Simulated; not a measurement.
**ZnO, one cell by several methods**

```
CELL_PARAMETERS angstrom
3.24940 0.04874 0.04874
-1.58249 2.78969 0.01784
0.07806 0.07806 5.20380
ATOMIC_POSITIONS crystal
Zn 0.33333 0.66667 0.00000
Zn 0.66667 0.33333 0.50000
O 0.33333 0.66667 0.38210
O 0.66667 0.33333 0.88210
```

Atoms are numbered in the order listed.

The structure is an experimental refinement, used without relaxation. The listed cell was then made from it by scaling, straining or moving an atom.

All numbers are computed: DFT, PBE, PAW with the program's default frozen-core files, scalar-relativistic; DFT, PBE, all-electron PAW with datasets made for the crystal, scalar-relativistic; DFT, PBE, all-electron LAPW, scalar-relativistic.

For PAW: a Γ-centred 11×11×6 k mesh, Fermi–Dirac smearing of 0.02 eV, cutoff 420 eV, no spin polarisation. The crystal-made all-electron datasets (AE datasets) take a cutoff of 480 eV at this cell. LAPW targets a basis error of 0.5 meV/atom. The runs share mesh, smearing and spin set-up. Plane-wave (PAW) pressures include the program's estimate of the Pulay term.

Stress and pressure are positive in compression.

The change that made this cell: equal xy, yz and zx engineering shear strains of +3 %.

```csv
quantity,PAW,AE datasets,LAPW
pressure (GPa),5.13,5.03,5.03
stress xx (GPa),5.09,5.00,5.00
stress yy (GPa),5.03,4.94,4.94
stress zz (GPa),5.26,5.16,5.16
stress yz (GPa),-1.56,-1.56,-1.56
stress xz (GPa),-1.57,-1.57,-1.57
stress xy (GPa),-2.64,-2.64,-2.64
"force on Zn1, x (eV/Å)",-0.327,-0.327,-0.327
"force on Zn2, y (eV/Å)",-0.128,-0.128,-0.128
"force on O3, y (eV/Å)",0.128,0.128,0.128
"force on O4, x (eV/Å)",0.354,0.354,0.354
band gap (eV),0.755,0.771,0.771
field gradient Vzz at Zn1 (10²¹ V/m²),-1.71,-1.72,–
field gradient Vzz at Zn2 (10²¹ V/m²),-1.33,-1.34,–
field gradient Vzz at O3 (10²¹ V/m²),0.95,0.94,–
```

PAW's pressure differs from the LAPW value by +0.09 GPa. Datasets made for the crystal and LAPW share parts of one code, so their agreement isn't an independent check.

Run times: 3 timed runs behind this (inputs of 4 atoms) took 27 s to 7 min of wall time each, on one thread of Intel Xeon Platinum 8488C (Sapphire Rapids). Launch command: `dft run input.yaml --threads 1 --pin off --max-ram 4096MiB --backend cpu --events-out ev --progress --plain --runs-dir out`. The hosts were shared, and the program was a development build.
